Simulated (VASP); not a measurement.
# ZrO2 (Fm-3m) in VASP: further runs

The runs below take ZrO2 through relaxation of cell and atoms, with PBE.

Program: VASP 6.6.1. These are calculated values, not measurements. Logs are shortened: lines on timing, memory, paths and dates and some standing lists are left out, and cuts for length are marked.

## 1. The crystal as given

It takes space group Fm-3m (No. 225, cubic). Conventional cell: a = 5.070 Å, b = 5.070 Å, c = 5.070 Å, α = 90.00°, β = 90.00°, γ = 90.00°. Zr (site symmetry m-3m) has 8 O at 2.20 Å as nearest neighbours. O (site symmetry -43m) is surrounded by 4 Zr at 2.20 Å.

Measurements of this composition are mostly on another form, of space group No. 14.

## 2. Relaxation of cell and atoms, PBE

Input file INCAR:

```
PREC = Accurate
ENCUT = 600
EDIFF = 1E-6
ISMEAR = 0
SIGMA = 0.03
LREAL = False
LASPH = True
NELM = 80
ALGO = Normal
ISIF = 3
LWAVE = False
LCHARG = False
GGA = PE
IBRION = 2
NSW = 90
EDIFFG = -0.01
```

Input file KPOINTS:

```
Automatic mesh
0
Gamma
  10 10 10
```

Input file POSCAR:

```
ZrO2
1.0
    0.0000000000      2.5350000000      2.5350000000
    2.5350000000      0.0000000000      2.5350000000
    2.5350000000      2.5350000000      0.0000000000
Zr O
1 2
Direct
    0.0000000000      0.0000000000      0.0000000000
    0.2500000000      0.2500000000      0.2500000000
    0.7500000000      0.7500000000      0.7500000000
```

Potentials or basis: VASP PAW PBE potentials, release 64 (Zr_sv, O).

The run is started by

```
$ cat potpaw_PBE.64/Zr_sv/POTCAR potpaw_PBE.64/O/POTCAR > POTCAR
$ mpirun -np 1 vasp_std > vasp.out
```

OUTCAR:

```text
PREC = Accurate
   ENCUT = 600
   EDIFF = 1E-6
   ISMEAR = 0
   LREAL = False
   LASPH = True
   NELM = 80
   ISIF = 3
   GGA = PE
   IBRION = 2
   NSW = 90
   EDIFFG = -0.01

 ion  position               nearest neighbor table
   1  0.000  0.000  0.000-   3 2.20   3 2.20   3 2.20   2 2.20   3 2.20   2 2.20   2 2.20   2 2.20

   2  0.250  0.250  0.250-   1 2.20   1 2.20   1 2.20   1 2.20
   3  0.750  0.750  0.750-   1 2.20   1 2.20   1 2.20   1 2.20

  LATTYP: Found a face centered cubic cell.
 ALAT       =     5.0700000000

  Lattice vectors:

 A1 = (   0.0000000000,   2.5350000000,   2.5350000000)
 A2 = (   2.5350000000,   0.0000000000,   2.5350000000)
 A3 = (   2.5350000000,   2.5350000000,   0.0000000000)

Analysis of symmetry for initial positions (statically):
=====================================================================
 Subroutine PRICEL returns:
 Original cell was already a primitive cell.

 Routine SETGRP: Setting up the symmetry group for a
 face centered cubic supercell.

 Subroutine GETGRP returns: Found 48 space group operations
 (whereof 48 operations were pure point group operations)
 out of a pool of 48 trial point group operations.

The static configuration has the point symmetry O_h .

Analysis of symmetry for dynamics (positions and initial velocities):
=====================================================================
 Subroutine PRICEL returns:
 Original cell was already a primitive cell.

 Routine SETGRP: Setting up the symmetry group for a
 face centered cubic supercell.

 Subroutine GETGRP returns: Found 48 space group operations
 (whereof 48 operations were pure point group operations)
 out of a pool of 48 trial point group operations.

The dynamic configuration has the point symmetry O_h .

 Subroutine INISYM returns: Found 48 space group operations
 (whereof 48 operations are pure point group operations),
 and found     1 'primitive' translations

----------------------------------------------------------------------------------------

                                     Primitive cell

  volume of cell :      32.5810

  direct lattice vectors                    reciprocal lattice vectors
     0.000000000  2.535000000  2.535000000    -0.197238659  0.197238659  0.197238659
     2.535000000  0.000000000  2.535000000     0.197238659 -0.197238659  0.197238659
     2.535000000  2.535000000  0.000000000     0.197238659  0.197238659 -0.197238659

  length of vectors
     3.585031381  3.585031381  3.585031381     0.341627378  0.341627378  0.341627378

  position of ions in fractional coordinates (direct lattice)
     0.000000000  0.000000000  0.000000000
     0.250000000  0.250000000  0.250000000
     0.750000000  0.750000000  0.750000000

  ion indices of the primitive-cell ions
   primitive index   ion index
                 1           1
                 2           2
                 3           3

----------------------------------------------------------------------------------------

 KPOINTS: Automatic mesh

Automatic generation of k-mesh.
 Grid dimensions read from file:
 generate k-points for:   10   10   10

 Generating k-lattice:

  Cartesian coordinates                     Fractional coordinates (reciprocal lattice)
    -0.019723866  0.019723866  0.019723866     0.100000000  0.000000000  0.000000000
     0.019723866 -0.019723866  0.019723866     0.000000000  0.100000000  0.000000000
     0.019723866  0.019723866 -0.019723866     0.000000000  0.000000000  0.100000000

  Length of vectors
     0.034162738  0.034162738  0.034162738

  Shift w.r.t. Gamma in fractional coordinates (k-lattice)
     0.000000000  0.000000000  0.000000000

 Subroutine IBZKPT returns following result:
 ===========================================

 Found     47 irreducible k-points:

 Following reciprocal coordinates:
            Coordinates               Weight
  0.000000  0.000000  0.000000      1.000000
  0.100000  0.000000  0.000000      8.000000
  0.200000  0.000000  0.000000      8.000000
  0.300000  0.000000  0.000000      8.000000
  0.400000  0.000000  0.000000      8.000000
  0.500000  0.000000  0.000000      4.000000
[... 16 lines left out ...]
  0.300000  0.300000  0.000000      6.000000
  0.400000  0.300000  0.000000     24.000000
 [... further k-points ...]
   k-points           NKPTS =     47   k-points in BZ     NKDIM =     47   number of bands    NBANDS=     16
   number of dos      NEDOS =    301   number of ions     NIONS =      3
   total plane-waves  NPLWV =  27000
   dimension x,y,z NGX =    30 NGY =   30 NGZ =   30
   dimension x,y,z NGXF=    60 NGYF=   60 NGZF=   60
   ions per type =               1   2
   NGX,Y,Z   is equivalent  to a cutoff of  13.91, 13.91, 13.91 a.u.
   NGXF,Y,Z  is equivalent  to a cutoff of  27.82, 27.82, 27.82 a.u.
 SYSTEM =  unknown system
   PREC   = accura    normal or accurate (medium, high low for compatibility)
   ISTART =      0    job   : 0-new  1-cont  2-samecut
   ICHARG =      2    charge: 1-file 2-atom 10-const
   ISPIN  =      1    spin polarized calculation?
   LNONCOLLINEAR =      F non collinear calculations
   LSORBIT =      F    spin-orbit coupling
   LASPH  =      T    aspherical Exc in radial PAW
   ENCUT  =  600.0 eV  44.10 Ry    6.64 a.u.   7.16  7.16  7.16*2*pi/ulx,y,z
   NELM   =     80;   NELMIN=  2; NELMDL= -5     # of ELM steps
   EDIFF  = 0.1E-05   stopping-criterion for ELM
   LREAL  =      F    real-space projection
   EDIFFG = -.1E-01   stopping-criterion for IOM
   NSW    =     90    number of steps for IOM
   IBRION =      2    ionic relax: 0-MD 1-quasi-New 2-CG
   NFREE  =      1    steps in history (QN), initial steepest desc. (CG)
   ISIF   =      3    stress and relaxation
   ISYM   =      2    0-nonsym 1-usesym 2-fastsym
   POTIM  = 0.5000    time-step for ionic-motion
   TEBEG  =    0.0;   TEEND  =   0.0 temperature during run
   PSTRESS=    0.0 pullay stress
   NELECT =      24.0000    total number of electrons
   NUPDOWN=      -1.0000    fix difference up-down
   EMIN   =  10.00;   EMAX   =-10.00  energy-range for DOS
   EFERMI =   0.00;   METHOD = LEGACY
   ISMEAR =     0;   SIGMA  =   0.03  broadening in eV -4-tet -1-fermi 0-gaus
   EFERMI_NEDOS =   21; number of points for ismear=-14 and -15
   IALGO  =     38    algorithm
   IMIX   =      4    mixing-type and parameters
     AMIX     =   0.40;   BMIX     =  1.00
     AMIX_MAG =   1.60;   BMIX_MAG =  1.00
  volume/ion in A,a.u.               =      10.86        73.29
  Fermi-wavevector in a.u.,A,eV,Ry     =   1.478509  2.793977 29.742181  2.185989
  Thomas-Fermi vector in A             =   2.592781
   LORBIT       =      0    0 simple, 1 ext, 2 COOP (PROOUT), +10 PAW based schemes
   GGA     = PE    functional components
   LHFCALC =     F    Hartree Fock is set to
   AEXX    =    0.0000 exact exchange contribution
   IVDW    =     0    specifies the selected vdW correction
   LEPSILON=     F    determine dielectric tensor
   LRPA    =     F    only Hartree local field effects (RPA)
 conjugate gradient relaxation of ions
 non-spin polarized calculation
 Gauss-broadening in eV      SIGMA  =   0.03
  energy-cutoff  :      600.00
  volume of cell :       32.58
 maximum number of plane-waves:      1106
 NGX is ok and might be reduce to    30
   NGX = 15   NGY = 15   NGZ = 15

--------------------------------------- Ionic step        1  -------------------------------------------

 number of electron      23.9999997 magnetization

 Free energy of the ion-electron system (eV)
  ---------------------------------------------------
  ext. energy  EPLUGINS =         0.00000000
  ---------------------------------------------------
  free energy    TOTEN  =       -28.55185159 eV

  energy without entropy =      -28.55185159  energy(sigma->0) =      -28.55185159

------------------------ aborting loop because EDIFF is reached ----------------------------------------

  FORCE on cell =-STRESS in cart. coord.  units (eV):
  Direction    XX          YY          ZZ          XY          YZ          ZX
  --------------------------------------------------------------------------------------
  -------------------------------------------------------------------------------------
  Total        1.3876245      1.3876245      1.3876245      0.0000000      0.0000000      0.0000000
  in kB       68.2368014     68.2368014     68.2368014      0.0000000      0.0000000      0.0000000
  external PRESSURE =      68.2368014 kB  Pullay stress =       0.0000000 kB
[... 59 lines left out ...]
  energy  without entropy=      -28.5349294537  energy(sigma->0) =      -28.53492945

--------------------------------------- Ionic step        3  -------------------------------------------

 number of electron      23.9999994 magnetization

 Free energy of the ion-electron system (eV)
  ---------------------------------------------------
  ext. energy  EPLUGINS =         0.00000000
  ---------------------------------------------------
  free energy    TOTEN  =       -28.57079087 eV

  energy without entropy =      -28.57079087  energy(sigma->0) =      -28.57079087

 E-fermi :   7.3372     XC(G=0): -11.6970

 val. band max:        7.0422642902   @ k =   0.5000   0.5000   0.0000
 cond. band min:      10.3521272380   @ k =   0.0000   0.0000   0.0000
 fundamental gap:      3.3098629478
 Fermi energy:         7.3372357976

 k-point     1 :       0.0000    0.0000    0.0000
  band No.  band energies     occupation
      1     -41.1209      2.00000
      2     -18.9390      2.00000
      3     -18.9390      2.00000
      4     -18.9390      2.00000
      5     -11.0773      2.00000
      6      -8.5791      2.00000
[... 8 lines left out ...]
     15      13.5044      0.00000
     16      16.2175      0.00000
[... 420 lines left out ...]
  band No.  band energies     occupation
      1     -41.0751      2.00000
      2     -19.4918      2.00000
      3     -19.0906      2.00000
      4     -19.0644      2.00000
      5      -9.5615      2.00000
      6      -9.4692      2.00000
[... 8 lines left out ...]
     15      13.7674      0.00000
     16      14.2485      0.00000

 [... further k-points ...]

------------------------ aborting loop because EDIFF is reached ----------------------------------------

  FORCE on cell =-STRESS in cart. coord.  units (eV):
  Direction    XX          YY          ZZ          XY          YZ          ZX
  --------------------------------------------------------------------------------------
  -------------------------------------------------------------------------------------
  Total       -0.0131719     -0.0131719     -0.0131719      0.0000000      0.0000000      0.0000000
  in kB       -0.6299981     -0.6299981     -0.6299981      0.0000000      0.0000000      0.0000000
  external PRESSURE =      -0.6299981 kB  Pullay stress =       0.0000000 kB
[... 18 lines left out ...]
  FREE ENERGIE OF THE ION-ELECTRON SYSTEM (eV)
  ---------------------------------------------------
  free  energy   TOTEN  =       -28.5707908684 eV

  energy  without entropy=      -28.5707908684  energy(sigma->0) =      -28.57079087

 reached required accuracy - stopping structural energy minimisation
```

It took 52 s on 1 thread of AMD EPYC 9R14 (Zen 4), shared host; peak memory 0.16 GiB.

What came out:

```yaml
Free_energy: -28.5708 eV
Relaxed_volume: 11.17 Å³/atom
Relaxed_cell: a = 3.618 Å, b = 3.618 Å, c = 3.618 Å, α = 60.00°, β = 60.00°, γ = 60.00°
Space_group_after_relaxing_to_0.05_Å: Fm-3m (No. 225)
Energy_gained_by_relaxing: 6.3 meV/atom
Ionic_steps: 3
Pressure_after_relaxing: -0.1 GPa
Band_gap_on_the_k_mesh: 3.31 eV, indirect (least direct gap 3.74 eV)
```

The path:
```
step  energy change (eV)  largest force (eV/Å)  pressure (GPa)  volume (Å³)
   1              0.0000                0.0000            6.82        32.58
   2              0.0169                0.0000           -8.41        34.81
   3             -0.0189                0.0000           -0.06        33.50
```

Final structure:
```yaml
crystal:
  lattice:
    - [0.00000, 2.55857, 2.55857]
    - [2.55857, 0.00000, 2.55857]
    - [2.55857, 2.55857, 0.00000]
  atoms:
    - { symbol: Zr, position: [0.00000, 0.00000, 0.00000] }
    - { symbol: O, position: [0.25000, 0.25000, 0.25000] }
    - { symbol: O, position: [0.75000, 0.75000, 0.75000] }
```

A k mesh can miss the band edges. Zero-point motion and thermal expansion aren't in these numbers.

## 3. Relaxation of cell and atoms, PBE

This run uses another cell than the first one, of 11.17 Å³/atom, 1.028 times its volume.

INCAR: that of step 2 with these lines changed.

```diff
@@ -2,3 +2,3 @@
 ENCUT = 600
-EDIFF = 1E-6
+EDIFF = 1E-7
 ISMEAR = 0
@@ -15,2 +15,2 @@
 NSW = 90
-EDIFFG = -0.01
+EDIFFG = -0.005
```

KPOINTS is that of step 2.

Input file POSCAR:

```
ZrO2                                    
1.0
    0.0000000000      2.5585688977      2.5585688977
    2.5585688977      0.0000000000      2.5585688977
    2.5585688977      2.5585688977     -0.0000000000
  Zr              O             
     1     2
Direct
     0.0000000000000000    0.0000000000000000    0.0000000000000000
     0.2500000000000000    0.2500000000000000    0.2500000000000000
     0.7500000000000000    0.7500000000000000    0.7500000000000000
```

Potentials or basis: VASP PAW PBE potentials, release 64 (Zr_sv, O).

The run is started by

```
$ cat potpaw_PBE.64/Zr_sv/POTCAR potpaw_PBE.64/O/POTCAR > POTCAR
$ mpirun -np 1 vasp_std > vasp.out
```

It took 48 s on 1 thread of AMD EPYC 9R14 (Zen 4), shared host; peak memory 0.15 GiB.

It converged, with:

```yaml
Free_energy: -28.5735 eV
Relaxed_volume: 11.16 Å³/atom
Relaxed_cell: a = 3.618 Å, b = 3.618 Å, c = 3.618 Å, α = 60.00°, β = 60.00°, γ = 60.00°
Space_group_after_relaxing_to_0.05_Å: Fm-3m (No. 225)
Energy_gained_by_relaxing: 0.0 meV/atom
Ionic_steps: 3
Pressure_after_relaxing: 0.0 GPa
Band_gap_on_the_k_mesh: 3.31 eV, indirect (least direct gap 3.74 eV)
```

Final structure:
```
Zr O
1.0
     0.00000    2.55819    2.55819
     2.55819    0.00000    2.55819
     2.55819    2.55819    0.00000
Zr O
1 2
Direct
  0.00000 0.00000 0.00000
  0.25000 0.25000 0.25000
  0.75000 0.75000 0.75000
```

Levels at points of the mesh, in eV from the valence-band top:
| k point | band 8 | band 9 | band 10 | band 11 | band 12 | band 13 | band 14 | band 15 | band 16 |
| --- | --- | --- | --- | --- | --- | --- | --- | --- | --- |
| (0.00, 0.00, 0.00) | -5.14 | -5.14 | -0.53 | -0.53 | -0.53 | 3.31 | 3.31 | 6.47 | 9.18 |
| (0.50, 0.00, 0.00) | -4.14 | -2.50 | -2.46 | -1.63 | -1.63 | 3.93 | 3.93 | 5.95 | 8.30 |
| (0.50, 0.50, 0.00) | -3.12 | -3.12 | -1.49 | -1.49 | 0.00 | 3.74 | 4.66 | 5.69 | 7.15 |
